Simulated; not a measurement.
**Ir (fcc): from the first guess to the electronic structure**

Aim: bring Ir (fcc) to zero pressure, then compute its bands, density of states and charges. The run doesn't test whether this is the element's stable form.

Method: DFT LDA, scalar-relativistic, plane waves, PAW.

**What was measured.**

Iridium (fcc metal, Fm-3m): electronic spectra and dielectric response

Iridium is a face-centred cubic metal held together largely by a broad, partly filled 5d band that crosses the Fermi level, so its low-energy optical response joins free-carrier and interband parts. Reflectivity of a sputtered polycrystalline film on oxidised silicon at room temperature, analysed by Kramers–Kronig transformation and Drude–Lorentz fitting, gives a bound-charge dielectric constant at zero frequency of 48 ± 10 [3]. This excludes the Drude term and corresponds to the interband part of a calculated response. Because the crystal is cubic, the film gives the same optical information as a single crystal [3]. The interband absorption peaks include those at 1.0, 1.9, 3.1 and 4.2 eV; they are assigned to transitions from occupied to empty 5d bands with the help of a calculated density of states [3].

Valence-band photoemission on iridium powder places the d-band centre at −3.99 eV relative to the Fermi level [4]. The spectrum samples occupied states only, so a centre taken over the whole d band would lie higher.

The empty 5d states appear at the L₃ edge. The fitted white-line maximum of a powder at room temperature is at 11218.1 ± 0.1 eV [1], while the first derivative for a metal foil gives a threshold of 11215.8 eV [2]. The two mark different points of the edge and need not coincide.

For the metallic component of the 4f₇/₂ and 4f₅/₂ core levels, photoemission gives about 61.0 and 64.0 eV in an anodised Ir(Ni) film on glassy carbon [5], and 60.8 and 63.8 eV in a partly oxidised film grown by atomic layer deposition on NiO/Ni/ZrO₂/n-Si [6]. The spin-orbit splitting is 3.0 eV in both.

Sources

[1] "Spin-Orbit Coupling in Iridium-Based 5d Compounds Probed by X-ray Absorption Spectroscopy" (2012, arXiv:1205.6540)
[2] "Iridium Single Atoms to Nanoparticles: Nurturing the Local Synergy with Cobalt‐Oxide Supported Palladium Nanoparticles for Oxygen Reduction Reaction" (2024, doi:10.1002/advs.202404076)
[3] "Dielectric constants of Ir, Ru, Pt, and IrO2: Contributions from bound charges" (2006, arXiv:cond-mat/0607027)
[4] "Sub-10-nm-sized Au@AuxIr1−x metal-core/alloy-shell nanoparticles as highly durable catalysts for acidic water splitting" (2024, doi:10.1093/nsr/nwae056)
[5] "Oxygen Evolution Reaction at IrO2/Ir(Ni) Film Electrodes Prepared by Galvanic Replacement and Anodization: Effect of Precursor Ni Film Thickness" (2019, doi:10.3390/molecules24112095)
[6] "Atomically dispersed iridium catalysts on silicon photoanode for efficient photoelectrochemical water splitting" (2023, doi:10.1038/s41467-023-36335-0)

Compared below:

“Phase stability and electronic structure of iridium metal at the megabar range”, 2019, pmc:6586894 reports, for a powder of Ir: lattice constant a 3.837 ± 0.001 Å.

The results are compared with them further down.

**1. The structure to begin with**

The structure is cubic, space group Fm-3m (No. 225). The conventional cell has a = 3.840 Å, b = 3.840 Å, c = 3.840 Å, α = 90.00°, β = 90.00°, γ = 90.00°. Around Ir (site symmetry m-3m) lie 12 Ir at 2.72 Å.

Coordinates:

```xyz
1
Lattice="0.0000 1.9200 1.9200 1.9200 0.0000 1.9200 1.9200 1.9200 0.0000" Properties=species:S:1:pos:R:3 pbc="T T T"
Ir    0.0000    0.0000    0.0000
```

**2. The first run**

The input, input.yaml:

```yaml
crystal:
  lattice:
    - [0.0, 1.92, 1.92]
    - [1.92, 0.0, 1.92]
    - [1.92, 1.92, 0.0]
  atoms:
    - { symbol: Ir, position: [0.0, 0.0, 0.0] }
basis:
  ecutwfc: 420
  ecutrho_ratio: 4
kpoints:
  mp_grid: { grid: [18, 18, 18] }
hamiltonian:
  xc: lda
scf:
  occupations: { method: gaussian, width: 0.05 }
output:
  forces: true
  stress: true
  eigenvalues: true
```

What it wrote:

```text
Warning: RAYON_NUM_THREADS=4 ignored (pool sized by the plan → 4); use --threads N
Engine: dft, aarch64-unknown-linux-gnu
Pseudopotentials: kind: paw
Pseudopotential: Ir, paw, valence charge 17, recommended cutoff 420 eV (normal), Ir.paw
Functional definition: SPW92
  exchange = slater_x
  correlation = pw_c
Crystal: 1 atoms, lattice volume = 14.156 Å³
Basis set: ecut = 420 eV, 283 PW (Γ)
Bands: 13, of which v1, the nominal top of the filled ones, is band 9 counted from 1 (8 counted from 0)
Symmetry: 48 space group operations
Space group: Fm-3m (ITA 225), of the structure as read, at distance tolerance 2.4e-5 Å
k-points: 195 of 5832
Non-local potential: Ir, projectors of the file, l = 0: 3, l = 1: 2, l = 2: 2, l = 3: 1
PAW form: soft (Blöchl's): semilocal exchange-correlation on the pseudo side does not see the compensation charge
PAW frozen core: Ir, regenerated for the run's functional, and the local potential with it (the file was generated under x = pbe(κ = 0.804, μ = 0.2195149727645171), c = pbe(β = 0.06672455060314922))
PAW one-centre angular grid: Ir, 590 points (default); XC on 64 Gauss nodes
Initial density: superposition of atomic densities (neutral atoms: chi_scale 0, normalization atom), corrected by the library's trained network
Initial wavefunctions: pseudopotential atomic-orbital guess
Functional: x = slater, c = lda
SCF iter   1: F=—  HF=-11663.386592 eV  |F-HF|=—  |Δ(HF+E_count)|=         —  Δρ=5.70e-3  dr2=7.18e-4  ethr=1.77e-3  ⟨swp⟩=5.1  Hψ=13110  notcnv=0
preconditioner: auto → none  [metal: Δε(μ)=0.019 eV  Ē_g=14.225 eV  σ=0.050 eV  W_gap=0.21  n_scr=0 (ndim 8)  ℏωp=29.6 eV  f_vac=0.000  D(μ)=1.13/eV (n_scr^D=14)]
SCF iter   2: F=—  HF=-11663.386678 eV  |F-HF|=—  |Δ(HF+E_count)|=   8.59e-5  Δρ=2.89e-3  dr2=1.78e-4  ethr=4.22e-6  ⟨swp⟩=1.9  Hψ=4652  notcnv=0
SCF iter   3: F=—  HF=-11663.386776 eV  |F-HF|=—  |Δ(HF+E_count)|=   9.75e-5  Δρ=3.15e-4  dr2=1.25e-5  ethr=1.04e-6  ⟨swp⟩=2.0  Hψ=3409  notcnv=0
SCF iter   4: F=—  HF=-11663.386771 eV  |F-HF|=—  |Δ(HF+E_count)|=   5.01e-6  Δρ=1.08e-4  dr2=7.44e-7  ethr=7.37e-8  ⟨swp⟩=2.2  Hψ=3285  notcnv=0
iter 5 did not close the SCF: its close was put off for the readings that it lacked (scf_convergence_deferred on its scf_iter line)
SCF iter   5: F=-11663.386771 eV  HF=-11663.386771 eV  |F-HF|=2.90e-8  |Δ(HF+E_count)|=   2.44e-7  Δρ=3.33e-5  dr2=6.62e-8  ethr=4.38e-9  ⟨swp⟩=1.3  Hψ=2552  notcnv=0
SCF iter   6: F=-11663.386771 eV  HF=-11663.386771 eV  |F-HF|=1.58e-10  |Δ(HF+E_count)|=   1.62e-8  Δρ=2.07e-6  dr2=2.48e-10  ethr=3.89e-10  ⟨swp⟩=3.4  Hψ=9348  notcnv=0
SCF 1 converged in 6 iterations: F = -11663.386771 eV  dr2 = 2.48e-10
SCF converged after 6 iterations
Free energy (F): -11663.386771 eV
Harris-Foulkes:  -11663.386771 eV  (|F-HF|=1.58e-10)
Internal energy: -11663.385370 eV  (E = F + TS)
E sigma→0 (E₀):  -11663.386070 eV
Entropy (-TS):   -0.001400 eV (-1.400 meV/atom)
Fermi energy:    25.480957 eV
--- Per-component energies (eV) ---
  E_band       = -88.978039
  E_kinetic    = 623.611956
  E_local      = -1071.848951  (includes V_loc(G=0)·N_el)
  E_nonlocal   = 79.696378
  E_hartree    = 408.921733
  E_xc         = -266.595047
  E_vxc        = -300.110925  (∫ρ·V_xc dr)
  E_paw        = -8953.222112  (= ΣΔE_a)
  E_vpaw       = -238.170396  (= ΣTr[D̂ρ^β])
  E_aug_tail   = 0.000042  (compensation charges beyond the density's cutoff)
  E_ewald      = -2484.360971
  E_core_change = 0.411602  (= ΣΔE_core)
  E_smearing   = -0.001400  (= −TS)
  E_closure    = 0.000000  (closes the sum)
  Σ components = -11663.386771   (vs F -11663.386771, Δ=0.00e0)
--- Forces (eV/Å), atoms counted from 1 ---
  atom   1  Ir    -0.00000000    -0.00000000    -0.00000000
  max |Σ_I F_I| component: 1.73e-31 eV/Å
--- Stress (GPa, compression-positive) ---
       -8.760548       0.000000      -0.000000
        0.000000      -8.760548      -0.000000
       -0.000000       0.000000      -8.760548
  P = ⅓ Tr σ = -8.7605 GPa (-87.605 kbar)
--- Band table (eV; the first three rows and the last of 195) ---
  k-point 0: bands = ["-67.5003", "-23.9015", "-23.9015", "-23.9015", "14.2984", "21.5394", "21.5394", "21.5394", "24.2612", "24.2612", "39.1035", "44.5590", "44.5590"]
  k-point 1: bands = ["-67.4983", "-23.9263", "-23.9049", "-23.9049", "14.4370", "21.4651", "21.5993", "21.5993", "24.2215", "24.2215", "39.3437", "43.9173", "44.7896"]
  k-point 2: bands = ["-67.4926", "-23.9974", "-23.9147", "-23.9147", "14.8381", "21.2750", "21.7564", "21.7564", "24.1343", "24.1343", "40.0043", "42.5987", "45.4624"]
  k-point 194: bands = ["-67.4129", "-24.4631", "-24.3846", "-24.2022", "19.1178", "20.0590", "21.1175", "23.7425", "26.9333", "33.5241", "33.7881", "35.0686", "38.7738"]
```

Run time: 1.1 s. Hardware: 4 threads of an Arm CPU, shared host; peak memory 0.36 GiB.

In short: volume 14.156 Å³/atom, pressure -8.76 GPa, metallic.

**3. Stepping to 13.329 Å³/atom**

input.yaml: that of step 2 with these lines changed.

```diff
@@ -2,5 +2,5 @@
   lattice:
-    - [0.0, 1.92, 1.92]
-    - [1.92, 0.0, 1.92]
-    - [1.92, 1.92, 0.0]
+    - [0.0, 1.8818694144, 1.8818694144]
+    - [1.8818694144, 0.0, 1.8818694144]
+    - [1.8818694144, 1.8818694144, 0.0]
   atoms:
```

What it wrote:

```text
Warning: RAYON_NUM_THREADS=4 ignored (pool sized by the plan → 4); use --threads N
[... 6 set-up lines as earlier in the session ...]
Crystal: 1 atoms, lattice volume = 13.329 Å³
Basis set: ecut = 420 eV, 259 PW (Γ)
Bands: 13, of which v1, the nominal top of the filled ones, is band 9 counted from 1 (8 counted from 0)
[... 2 set-up lines as earlier in the session ...]
k-points: 195 of 5832
[... 7 set-up lines as earlier in the session ...]
SCF iter   1: F=—  HF=-11663.370406 eV  |F-HF|=—  |Δ(HF+E_count)|=         —  Δρ=6.32e-3  dr2=1.07e-3  ethr=1.77e-3  ⟨swp⟩=5.1  Hψ=13099  notcnv=0
preconditioner: auto → none  [metal: Δε(μ)=0.030 eV  Ē_g=14.974 eV  σ=0.050 eV  W_gap=0.32  n_scr=0 (ndim 8)  ℏωp=30.5 eV  f_vac=0.000  D(μ)=1.02/eV (n_scr^D=14)]
SCF iter   2: F=—  HF=-11663.370335 eV  |F-HF|=—  |Δ(HF+E_count)|=   7.10e-5  Δρ=3.13e-3  dr2=2.20e-4  ethr=6.30e-6  ⟨swp⟩=1.9  Hψ=4568  notcnv=0
SCF iter   3: F=—  HF=-11663.370419 eV  |F-HF|=—  |Δ(HF+E_count)|=   8.48e-5  Δρ=5.05e-4  dr2=2.45e-5  ethr=1.30e-6  ⟨swp⟩=2.1  Hψ=3318  notcnv=0
SCF iter   4: F=—  HF=-11663.370409 eV  |F-HF|=—  |Δ(HF+E_count)|=   1.00e-5  Δρ=9.60e-5  dr2=4.23e-7  ethr=1.44e-7  ⟨swp⟩=2.3  Hψ=3506  notcnv=0
iter 5 did not close the SCF: its close was put off for the readings that it lacked (scf_convergence_deferred on its scf_iter line)
SCF iter   5: F=-11663.370409 eV  HF=-11663.370409 eV  |F-HF|=1.68e-9  |Δ(HF+E_count)|=   2.89e-8  Δρ=1.58e-5  dr2=7.11e-9  ethr=2.49e-9  ⟨swp⟩=2.5  Hψ=3389  notcnv=0
SCF iter   6: F=-11663.370409 eV  HF=-11663.370409 eV  |F-HF|=6.37e-11  |Δ(HF+E_count)|=   2.75e-9  Δρ=1.37e-6  dr2=1.21e-10  ethr=4.18e-11  ⟨swp⟩=2.8  Hψ=8618  notcnv=0
SCF 1 converged in 6 iterations: F = -11663.370409 eV  dr2 = 1.21e-10
SCF converged after 6 iterations
Free energy (F): -11663.370409 eV
Harris-Foulkes:  -11663.370409 eV  (|F-HF|=6.37e-11)
Internal energy: -11663.369156 eV  (E = F + TS)
E sigma→0 (E₀):  -11663.369783 eV
Entropy (-TS):   -0.001254 eV (-1.254 meV/atom)
Fermi energy:    27.492364 eV
--- Per-component energies (eV) ---
  E_band       = -59.712013
  E_kinetic    = 626.708554
  E_local      = -1002.697232  (includes V_loc(G=0)·N_el)
  E_nonlocal   = 79.977346
  E_hartree    = 388.266347
  E_xc         = -267.776897
  E_vxc        = -301.649011  (∫ρ·V_xc dr)
  E_paw        = -8953.559637  (= ΣΔE_a)
  E_vpaw       = -238.584724  (= ΣTr[D̂ρ^β])
  E_aug_tail   = 0.000049  (compensation charges beyond the density's cutoff)
  E_ewald      = -2534.699288
  E_core_change = 0.411602  (= ΣΔE_core)
  E_smearing   = -0.001254  (= −TS)
  E_closure    = 0.000000  (closes the sum)
  Σ components = -11663.370409   (vs F -11663.370409, Δ=0.00e0)
--- Forces (eV/Å), atoms counted from 1 ---
  atom   1  Ir     0.00000000    -0.00000000     0.00000000
  max |Σ_I F_I| component: 4.60e-31 eV/Å
--- Stress (GPa, compression-positive) ---
       16.614691      -0.000000      -0.000000
       -0.000000      16.614691       0.000000
        0.000000      -0.000000      16.614691
  P = ⅓ Tr σ = 16.6147 GPa (166.147 kbar)
--- Band table (eV; the first three rows and the last of 195) ---
  k-point 0: bands = ["-65.6772", "-22.0148", "-22.0148", "-22.0148", "15.6563", "23.1720", "23.1720", "23.1720", "26.1612", "26.1612", "40.9098", "46.7087", "46.7087"]
  k-point 1: bands = ["-65.6746", "-22.0458", "-22.0190", "-22.0190", "15.8044", "23.0895", "23.2371", "23.2371", "26.1157", "26.1157", "41.1725", "46.0538", "46.9599"]
  k-point 2: bands = ["-65.6671", "-22.1344", "-22.0310", "-22.0310", "16.2318", "22.8797", "23.4080", "23.4080", "26.0154", "26.0154", "41.8939", "44.7232", "47.6930"]
  k-point 194: bands = ["-65.5611", "-22.7094", "-22.6120", "-22.3862", "20.5267", "21.5802", "22.7389", "25.5596", "29.1184", "36.0922", "36.2326", "37.5091", "41.4685"]
```

Wall time 1.1 s (4 threads of an Arm CPU, shared host); peak memory 0.35 GiB.

In short: volume 13.329 Å³/atom, pressure 16.61 GPa, a metal on this mesh.

**4. Volume 13.839 Å³/atom**

input.yaml: that of step 3 with these lines changed.

```diff
@@ -2,5 +2,5 @@
   lattice:
-    - [0.0, 1.8818694144, 1.8818694144]
-    - [1.8818694144, 0.0, 1.8818694144]
-    - [1.8818694144, 1.8818694144, 0.0]
+    - [0.0, 1.9055489819, 1.9055489819]
+    - [1.9055489819, 0.0, 1.9055489819]
+    - [1.9055489819, 1.9055489819, 0.0]
   atoms:
```

What it wrote:

```text
Warning: RAYON_NUM_THREADS=4 ignored (pool sized by the plan → 4); use --threads N
[... 6 set-up lines as earlier in the session ...]
Crystal: 1 atoms, lattice volume = 13.839 Å³
Basis set: ecut = 420 eV, 283 PW (Γ)
Bands: 13, of which v1, the nominal top of the filled ones, is band 9 counted from 1 (8 counted from 0)
[... 2 set-up lines as earlier in the session ...]
k-points: 195 of 5832
[... 7 set-up lines as earlier in the session ...]
SCF iter   1: F=—  HF=-11663.395635 eV  |F-HF|=—  |Δ(HF+E_count)|=         —  Δρ=5.87e-3  dr2=8.13e-4  ethr=1.77e-3  ⟨swp⟩=5.1  Hψ=13163  notcnv=0
preconditioner: auto → none  [metal: Δε(μ)=0.023 eV  Ē_g=14.503 eV  σ=0.050 eV  W_gap=0.25  n_scr=0 (ndim 8)  ℏωp=29.9 eV  f_vac=0.000  D(μ)=1.09/eV (n_scr^D=14)]
SCF iter   2: F=—  HF=-11663.395642 eV  |F-HF|=—  |Δ(HF+E_count)|=   7.42e-6  Δρ=2.96e-3  dr2=1.90e-4  ethr=4.78e-6  ⟨swp⟩=1.8  Hψ=4566  notcnv=0
SCF iter   3: F=—  HF=-11663.395739 eV  |F-HF|=—  |Δ(HF+E_count)|=   9.68e-5  Δρ=4.48e-4  dr2=2.58e-5  ethr=1.11e-6  ⟨swp⟩=2.4  Hψ=3297  notcnv=0
SCF iter   4: F=—  HF=-11663.395726 eV  |F-HF|=—  |Δ(HF+E_count)|=   1.33e-5  Δρ=1.04e-4  dr2=7.20e-7  ethr=1.52e-7  ⟨swp⟩=2.3  Hψ=3457  notcnv=0
iter 5 did not close the SCF: its close was put off for the readings that it lacked (scf_convergence_deferred on its scf_iter line)
SCF iter   5: F=-11663.395726 eV  HF=-11663.395726 eV  |F-HF|=6.11e-9  |Δ(HF+E_count)|=   2.00e-7  Δρ=2.85e-5  dr2=3.38e-8  ethr=4.24e-9  ⟨swp⟩=2.3  Hψ=3163  notcnv=0
SCF iter   6: F=-11663.395726 eV  HF=-11663.395726 eV  |F-HF|=1.82e-12  |Δ(HF+E_count)|=   2.50e-9  Δρ=5.92e-7  dr2=1.22e-11  ethr=1.99e-10  ⟨swp⟩=3.4  Hψ=8945  notcnv=0
SCF 1 converged in 6 iterations: F = -11663.395726 eV  dr2 = 1.22e-11
SCF converged after 6 iterations
Free energy (F): -11663.395726 eV
Harris-Foulkes:  -11663.395726 eV  (|F-HF|=1.82e-12)
Internal energy: -11663.394381 eV  (E = F + TS)
E sigma→0 (E₀):  -11663.395053 eV
Entropy (-TS):   -0.001345 eV (-1.345 meV/atom)
Fermi energy:    26.225016 eV
--- Per-component energies (eV) ---
  E_band       = -78.144902
  E_kinetic    = 624.724096
  E_local      = -1045.828208  (includes V_loc(G=0)·N_el)
  E_nonlocal   = 79.787455
  E_hartree    = 401.081696
  E_xc         = -267.030958
  E_vxc        = -300.678375  (∫ρ·V_xc dr)
  E_paw        = -8953.338608  (= ΣΔE_a)
  E_vpaw       = -238.313344  (= ΣTr[D̂ρ^β])
  E_aug_tail   = 0.000040  (compensation charges beyond the density's cutoff)
  E_ewald      = -2503.201497
  E_core_change = 0.411602  (= ΣΔE_core)
  E_smearing   = -0.001345  (= −TS)
  E_closure    = -0.000000  (closes the sum)
  Σ components = -11663.395726   (vs F -11663.395726, Δ=0.00e0)
--- Forces (eV/Å), atoms counted from 1 ---
  atom   1  Ir    -0.00000000     0.00000000     0.00000000
  max |Σ_I F_I| component: 1.56e-31 eV/Å
--- Stress (GPa, compression-positive) ---
       -0.084109       0.000000      -0.000000
        0.000000      -0.084109      -0.000000
       -0.000000       0.000000      -0.084109
  P = ⅓ Tr σ = -0.0841 GPa (-0.841 kbar)
--- Band table (eV; the first three rows and the last of 195) ---
  k-point 0: bands = ["-66.8253", "-23.2042", "-23.2042", "-23.2042", "14.7986", "22.1444", "22.1444", "22.1444", "24.9643", "24.9643", "39.7749", "45.3586", "45.3586"]
  k-point 1: bands = ["-66.8231", "-23.2311", "-23.2078", "-23.2078", "14.9407", "22.0672", "22.2063", "22.2063", "24.9225", "24.9225", "40.0234", "44.7122", "45.5968"]
  k-point 2: bands = ["-66.8168", "-23.3084", "-23.2184", "-23.2184", "15.3514", "21.8698", "22.3685", "22.3685", "24.8306", "24.8306", "40.7067", "43.3896", "46.2921"]
  k-point 194: bands = ["-66.7280", "-23.8128", "-23.7276", "-23.5299", "19.6399", "20.6221", "21.7171", "24.4156", "27.7406", "34.4740", "34.6910", "35.9711", "39.7700"]
```

Wall time 1.1 s (4 threads of an Arm CPU, shared host); peak memory 0.36 GiB.

Read off: volume 13.839 Å³/atom, pressure -0.08 GPa, no gap.

**5. The way to zero pressure**

| step | level | mesh | relaxed | volume (Å³/atom) | pressure (GPa) |
| --- | --- | --- | --- | --- | --- |
| 2 | LDA | 18×18×18 | nothing | 14.156 | -8.76 |
| 3 | LDA | 18×18×18 | nothing | 13.329 | 16.61 |
| 4 | LDA | 18×18×18 | nothing | 13.839 | -0.08 |

How the cell compares, before and after:

| cell as typed | before | after | change |
| --- | --- | --- | --- |
| a (Å) | 2.715 | 2.695 | -0.8 % |
| b (Å) | 2.715 | 2.695 | -0.8 % |
| c (Å) | 2.715 | 2.695 | -0.8 % |
| volume (Å³/atom) | 14.156 | 13.839 | -2.2 % |
| shortest distance (Å) | 2.715 | 2.695 | -0.8 % |
| space group | Fm-3m | Fm-3m | same |

[end of part 1 of 2]
